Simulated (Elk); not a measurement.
AlN: band structure with TB-mBJ

**What was measured.**

From “Structural and optical properties of self-assembled AlN nanowires grown on SiO2/Si substrates by molecular beam epitaxy”, 2024, arxiv:2402.00216, for a bulk crystal of AlN at 0 K: band gap 6.0343 eV (an exciton energy, a little under the gap).

AlN:

```
Al N
1.0
     3.11300    0.00000    0.00000
    -1.55650    2.69594    0.00000
     0.00000    0.00000    4.98100
Al N
2 2
Cartesian
  1.5565 0.8986 2.4905
  0.0000 1.7973 0.0000
  1.5565 0.8986 4.3833
  0.0000 1.7973 1.8928
```

```yaml
Program: Elk 11.2.3 (patched build)
Task: band structure
Functional: TB-mBJ
Potentials_or_basis: APW+lo
rgkmax: 8
k_mesh: 10 × 10 × 6
Occupations: fermi-dirac, width 0.05 eV
Spin: no spin polarisation
Band_path: G-M-K-G-A-L-H-A
Local_orbitals_added_to_the_species_files: "[\"Al d\"]"
tasks: "[0, 21]"
Muffin-tin_radii: N 1.5, Al 1.83 bohr
gmaxvr: 14
lmaxapw: 10
lmaxo: 10
nrmtscf: 1.5
nempty: 8
epsengy: 1e-05
maxscl: 120
mixtype: 1
beta0: 0.15
metagga: yes
```

The band gap on the k mesh is 5.55 eV, direct and the band gap along the path is 5.55 eV, direct.

Levels at the corners of the path, in eV from the valence-band top:
```tsv
point	band 11	band 12	band 13	band 14	band 15	band 16	band 17	band 18
Γ	-0.80	-0.18	-0.18	0.00	5.55	8.15	12.28	12.60
M	-3.04	-1.92	-1.53	-0.63	7.26	7.34	9.60	11.76
K	-3.39	-2.24	-2.15	-2.15	6.67	9.74	11.05	11.05
Γ	-0.80	-0.18	-0.18	0.00	5.55	8.15	12.28	12.60
A	-0.50	-0.50	-0.50	-0.50	7.79	7.79	11.98	11.98
L	-1.33	-1.33	-1.24	-1.24	6.81	6.81	10.71	10.71
H	-3.44	-3.44	-0.73	-0.73	8.89	8.89	9.27	9.27
A	-0.50	-0.50	-0.50	-0.50	7.79	7.79	11.98	11.98
```

Wall time 4.6 min on 4 threads of AMD EPYC 7R43 64-Core Processor (Zen 3), with other jobs on the host, peak memory 0.41 GiB.

A measured gap of AlN is 6.0343 eV (an exciton energy, a little under the gap; 0 K; quoted in “Structural and optical properties of self-assembled AlN nanowires grown on SiO2/Si substrates by molecular beam epitaxy”, 2024, arxiv:2402.00216); the calculated 5.55 eV misses it by -0.48 eV. 2 values of this kind are on record (6.034 to 6.0343 eV); this one was drawn at random. The value is that of TB-mBJ, without temperature or zero-point motion.

Caveat: this is a model potential without an energy functional, so only levels have meaning; some core charge leaks from the spheres.
